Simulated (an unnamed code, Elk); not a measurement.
How settings move the results for N

```
N
1.0
     3.62900    0.00000    0.00000
    -1.81450    3.14281    0.00000
     0.00000    0.00000    5.89000
N
2
Direct
  0.33333 0.66667 0.25000
  0.66667 0.33333 0.75000
```

Atom numbers follow the list: N1, N2.

The cell comes from COD entry 1539196, which wasn't checked; take it as a given geometry.

Sphere radii of the base run: N 1.80 bohr.

The calculation used DFT, PBE, all-electron APW+lo, Dirac cores, scalar-relativistic bands in Elk 11.2.3 with local patches.

Sampling and basis: a Γ-centred 8×8×4 k mesh, Fermi–Dirac smearing of 0.0136 eV, R·Kmax = 8 on the mean sphere radius, lmax = 10, no spin polarisation; the unnamed code's LAPW agrees with Elk's plain run of this crystal in finding no gap (where the two part, Elk's levels and gaps are left out). One setting is then changed at a time.

| lmaxo | free energy less the base's (meV/atom) | N1 1s below the Fermi level (eV) | charge in the sphere of N1 (e) | loops | basis size at Γ |
| --- | --- | --- | --- | --- | --- |
| 7 (base) | 0.0 | 378.30 | 5.730 | 14 | 703 |
| 3 | 0.3 | 378.30 | 5.730 | 14 | 703 |
| 4 | 0.0 | 378.30 | 5.730 | 14 | 703 |
| 5 | 0.0 | 378.30 | 5.730 | 14 | 703 |
| 9 | 0.0 | 378.30 | 5.730 | 14 | 703 |

Wall time with 2 atoms in the input: unnamed code, 6 s, on one thread of Arm Neoverse N1 or Arm Neoverse V1 (where recorded). Time covers all that its run computed. Some hosts were shared, and the unnamed code was a development build.
